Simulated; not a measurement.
Ag2O under changes of volume

One of the cells (14.889 Å³/atom); the others are scaled copies at fixed shape and fractional positions:

```
Ag O
1.0
     3.21547    0.00000    0.00000
    -1.60773    2.78468    0.00000
     0.00000    0.00000    4.98855
Ag O
2 1
Direct
  0.33333 0.66667 0.71262
  0.66667 0.33333 0.28738
  0.00000 0.00000 0.00000
```

The cell comes from a database or a generator and needn't be the stable form of this composition.

| Item | Value |
| --- | --- |
| Program | unnamed code |
| Functional | PBE |
| Potentials or basis | all-electron LAPW, scalar-relativistic |
| Cutoff | 306 eV (chosen from the basis error) |
| Basis error allowed | 0.001 eV/atom |
| k mesh | 10 × 10 × 6 |
| Occupations | fermi-dirac, width 0.05 eV |
| Spin | no spin polarisation |

```csv
volume (Å³/atom),energy over the lowest point (meV/atom),pressure (GPa),largest force (eV/Å)
13.996,12.83,6.2,0.244
14.294,?,?,?
14.591,0.00,1.0,0.105
14.889,0.18,-1.1,0.041
15.187,4.06,-3.0,0.019
15.485,11.18,-4.6,0.076
15.783,21.14,-6.0,0.129
```

Question: What does the run at 14.294 Å³/atom give?

Answer: Energy over the lowest point 4.03 meV/atom; pressure 3.4 GPa; largest force 0.173 eV/Å.

Worked out: A Birch-Murnaghan fit of order 3 (a polynomial in V^(-2/3)) to the other rows has its minimum at 14.72 Å³/atom with B0 = V·E''(V) = 105 GPa and B' = 5.5 at fixed shape and positions, which overstates the stiffness. It gives 4.01 meV/atom at 14.294 Å³/atom, against the run's 4.03, and -dE/dV = 3.4 GPa, against 3.4.

Energies are extrapolated to zero smearing.

The runs don't all hold the same shells in valence.

Run times: 7 timed runs behind this (PBE single point; inputs of 3 atoms) took 19 to 20 s of wall time each (median 19 s), on 2 threads of Arm Neoverse V1. Launch command: `dft run input.yaml --threads 2 --pin off --max-ram 6144MiB --backend cpu --events-out ev --progress --plain --runs-dir out`. The hosts were shared with other jobs. The program was a development build.
